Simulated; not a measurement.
# E(M) for YTl (Pm-3m)

Geometry: a structure as deposited in COD; nothing is relaxed.

Settings: PBE, 10×10×10 k mesh, Fermi–Dirac smearing of 0.05 eV. PAW means the program on its default frozen-core files; LAPW is all-electron LAPW. Site moments are integrated in spheres about the atoms, whose radii differ between the methods.

The reference run was typed so:

```yaml
crystal:
  lattice:
    - [3.751, 0.0, 0.0]
    - [0.0, 3.751, 0.0]
    - [0.0, 0.0, 3.751]
  atoms:
    - { symbol: "Y", position: [0.5, 0.5, 0.5], spin: 0.6 }
    - { symbol: Tl, position: [0.0, 0.0, 0.0] }
magnetization:
  spin_polarized: true
kpoints:
  mp_grid: { grid: [10, 10, 10] }
scf:
  occupations: { method: fermi_dirac, width: 0.05 }
  lower_state_search: "off"
hamiltonian:
  xc: pbe
  pseudopotentials: { kind: paw }
output:
  forces: true
  stress: true
  eigenvalues: true
  populations: true
  dos: { projected: true, de: 0.1, e_range: [-8, 5] }
  write_density: true
  write_potential: true
  elf: true
  volumetric_format: npy
```

Command: `dft run input.yaml --threads 1 --pin off --max-ram 3072MiB --backend cpu --events-out ev --progress --plain --runs-dir out`

The input for «total moment held at 0.5 μB» by PAW differs from it in these lines, output keys apart:

```diff
-    - { symbol: "Y", position: [0.5, 0.5, 0.5], spin: 0.6 }
+    - { symbol: "Y", position: [0.5, 0.5, 0.5], spin: 0.5 }
+  initial_magnetization: 0.5
+  spin_locking: { lock_magnetization: hard }
```

The input for «total moment held at 0.1 μB» by LAPW differs from it in these lines, output keys apart:

```diff
-    - { symbol: "Y", position: [0.5, 0.5, 0.5], spin: 0.6 }
+    - { symbol: "Y", position: [0.5, 0.5, 0.5], spin: 0.1 }
+  initial_magnetization: 0.1
+  spin_locking: { lock_magnetization: hard }
-  pseudopotentials: { kind: paw }
+  pseudopotentials: { kind: all_electron, lapw: { basis_error: 0.001 } }
```

The total moment M of the cell is held by giving each spin its own Fermi level. Half their difference over μB is the field that would hold M, so μB·B = dF/dM. Energies count from each method's free run. The held moment starts spread evenly over Y1.

Q: Does the cell keep a net moment when the moments are free, and how does its energy change with a held moment?

A: The free run has no net moment (M = 0.00 μB). 
| M (μB/cell) | ΔF PAW (meV/cell) | ΔF LAPW (meV/cell) | B, PAW (T) | largest site moment, PAW (μB) | pressure, PAW (GPa) |
| --- | --- | --- | --- | --- | --- |
| 0.00 | 0.0 | – | – | 0.00 | 2.6 |
| 0.10 | +1.4 | +1.4 | +483 | 0.05 | 2.6 |
| 0.20 | +6.2 | +6.2 | +1297 | 0.10 | 2.6 |
| 0.35 | +23.6 | +23.6 | +2566 | 0.17 | 2.7 |
| 0.50 | +50.0 | – | +3557 | 0.23 | 2.9 |
| 0.75 | +115.2 | – | +5410 | 0.34 | 3.1 |
| 1.00 | +206.9 | +206.8 | +7482 | 0.44 | 3.4 |
| 1.40 | +415.6 | +415.6 | +10249 | 0.59 | 3.8 |

Separate runs put a uniform field on the spins (g = 2):

```json
{"field (T)": "300", "M PAW (μB/cell)": "0.065", "M LAPW (μB/cell)": "0.065"}
{"field (T)": "600", "M PAW (μB/cell)": "0.120", "M LAPW (μB/cell)": "0.120"}
```

The runs typed with the search for lower states off end where their start leads. Spin–orbit coupling is left out although heavy atoms are present. These are results for the start and cell typed. The real compound can order otherwise, in a larger cell, or not at all, since semilocal functionals at zero temperature often overstate magnetism.

Cost: 20 timed runs behind this (inputs of 2 atoms) needed 2.9 to 70 s of wall time each (median 10 s), on one thread of Arm Neoverse V2. The hosts were shared with other jobs. The program was a development build.
